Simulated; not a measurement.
input.yaml

```yaml
crystal:
  lattice:
    - [0.0, 3.2407029228, 3.2407029228]
    - [3.2407029228, 0.0, 3.2407029228]
    - [3.2407029228, 3.2407029228, 0.0]
  atoms:
    - { symbol: Li, position: [0.5, 0.5, 0.5] }
    - { symbol: Li, position: [0.25, 0.25, 0.25] }
    - { symbol: Li, position: [0.75, 0.75, 0.75] }
    - { symbol: Sb, position: [0.0, 0.0, 0.0] }
basis:
  ecutwfc: 420
kpoints:
  mp_grid: { grid: [8, 8, 8] }
hamiltonian:
  xc: pbe
scf:
  occupations: { method: gaussian, width: 0.02 }
output:
  forces: true
  stress: true
  eigenvalues: true
```

Run as
```bash
dft run input.yaml --threads 1 --pin off --max-ram 2560MiB --backend cpu --events-out ev --progress --plain --runs-dir out
```

All numbers below come from DFT PBE, scalar-relativistic, plane waves, PAW.

From the run's log, abridged:

```
Pseudopotentials: kind: paw
Pseudopotential: Li, paw, valence charge 3, recommended cutoff 420 eV (normal)
Pseudopotential: Sb, paw, valence charge 15, recommended cutoff 420 eV (normal)
Functional definition: PBE
Crystal: 4 atoms, lattice volume = 68.069 Å³
Basis set: ecut = 420 eV, 1363 PW (Γ), exchange–correlation on 64×64×64 points (8 copies of the dense FFT grid, shifted against one another)
Bands: 16, of which v1, the nominal top of the filled ones, is band 12 counted from 1 (11 counted from 0)
Symmetry: 48 space group operations
Space group: Fm-3m (ITA 225), of the structure as read, at distance tolerance 4.1e-5 Å
k-points: 29 of 512
Initial density: superposition of atomic densities (neutral atoms: chi_scale 0, normalization atom), corrected by the library's trained network
Initial wavefunctions: pseudopotential atomic-orbital guess
Functional: x = pbe(κ = 0.804, μ = 0.21951497), c = pbe(β = 0.06672455)
SCF iter   1: F=—  HF=-7101.119853 eV  |F-HF|=—  |Δ(HF+E_count)|=         —  Δρ=2.65e-3  dr2=1.09e-2  ethr=1.77e-3  ⟨swp⟩=6.1  Hψ=2391  notcnv=0
SCF iter   2: F=—  HF=-7101.115042 eV  |F-HF|=—  |Δ(HF+E_count)|=   4.81e-3  Δρ=8.54e-4  dr2=7.14e-4  ethr=4.55e-5  ⟨swp⟩=2.6  Hψ=924  notcnv=0
SCF iter   3: F=—  HF=-7101.115022 eV  |F-HF|=—  |Δ(HF+E_count)|=   2.01e-5  Δρ=2.54e-4  dr2=3.59e-5  ethr=2.98e-6  ⟨swp⟩=2.0  Hψ=576  notcnv=0
SCF iter   4: F=—  HF=-7101.115078 eV  |F-HF|=—  |Δ(HF+E_count)|=   5.61e-5  Δρ=2.69e-4  dr2=9.83e-5  ethr=1.50e-7  ⟨swp⟩=2.7  Hψ=750  notcnv=0
SCF iter   5: F=—  HF=-7101.115036 eV  |F-HF|=—  |Δ(HF+E_count)|=   4.20e-5  Δρ=8.16e-5  dr2=1.02e-5  ethr=1.50e-7  ⟨swp⟩=2.0  Hψ=725  notcnv=0
SCF iter   6: F=—  HF=-7101.115032 eV  |F-HF|=—  |Δ(HF+E_count)|=   4.48e-6  Δρ=1.05e-5  dr2=1.67e-7  ethr=4.23e-8  ⟨swp⟩=2.0  Hψ=723  notcnv=0
SCF iter   7: F=-7101.115032 eV  HF=-7101.115032 eV  |F-HF|=8.59e-10  |Δ(HF+E_count)|=   7.45e-8  Δρ=7.20e-7  dr2=8.47e-10  ethr=4.17e-10  ⟨swp⟩=5.9  Hψ=1883  notcnv=0
SCF 1 converged in 7 iterations: F = -7101.115032 eV  dr2 = 8.47e-10
SCF converged after 7 iterations
Free energy (F): -7101.115032 eV
Harris-Foulkes:  -7101.115032 eV  (|F-HF|=8.59e-10)
Internal energy: -7101.115032 eV  (E = F + TS)
E sigma→0 (E₀):  -7101.115032 eV
Fermi energy:    6.199498 eV
--- Per-component energies (eV) ---
  E_band       = -446.722138
  E_kinetic    = 275.034854
  E_local      = -2132.649709  (includes V_loc(G=0)·N_el)
  E_nonlocal   = 264.043084
  E_hartree    = 911.422903
  E_xc         = -171.759846
  E_vxc        = -139.409355  (∫ρ·V_xc dr)
  E_paw        = -4640.600515  (= ΣΔE_a)
  E_vpaw       = -536.588289  (= ΣTr[D̂ρ^β])
  E_aug_tail   = 0.000038  (compensation charges beyond the density's cutoff)
  E_ewald      = -1606.605841
  E_smearing   =  0.000000  (= −TS)
--- Forces (eV/Å), atoms counted from 1 ---
  atom   1  Li     0.00000000     0.00000000     0.00000000
  atom   2  Li     0.00000000     0.00000000     0.00000000
  atom   3  Li     0.00000000     0.00000000     0.00000000
  atom   4  Sb     0.00000000     0.00000000     0.00000000
--- Stress (GPa, compression-positive) ---
        1.088755       0.000000       0.000000
        0.000000       1.088755       0.000000
        0.000000       0.000000       1.088755
  P = ⅓ Tr σ = 1.0888 GPa (10.888 kbar)
--- Band table (eV; the first three rows and the last of 29) ---
  k-point 0: bands = ["-41.0470", "-40.1833", "-40.1734", "-22.0680", "-22.0680", "-22.0680", "-22.0555", "-22.0555", "-3.5785", "5.8334", "5.8334", "5.8334", "8.3215", "8.8155", "8.8155", "8.8155"]
  k-point 1: bands = ["-41.0469", "-40.1829", "-40.1738", "-22.0678", "-22.0678", "-22.0677", "-22.0555", "-22.0555", "-3.4944", "4.8178", "5.6847", "5.6847", "8.4674", "9.0710", "9.0710", "9.7710"]
  k-point 2: bands = ["-41.0467", "-40.1819", "-40.1749", "-22.0672", "-22.0672", "-22.0671", "-22.0554", "-22.0554", "-3.2685", "3.3785", "5.4179", "5.4179", "8.3794", "8.8183", "8.8183", "10.7858"]
  k-point 28: bands = ["-41.0463", "-40.1785", "-40.1785", "-22.0662", "-22.0662", "-22.0648", "-22.0559", "-22.0548", "-2.5742", "2.9018", "2.9018", "3.2577", "8.7508", "9.3095", "10.9427", "10.9427"]
```

The calculation finished and met its thresholds.

It took 2.2 s on 1 thread of Arm Neoverse V1 (shared host), peak memory 0.33 GiB.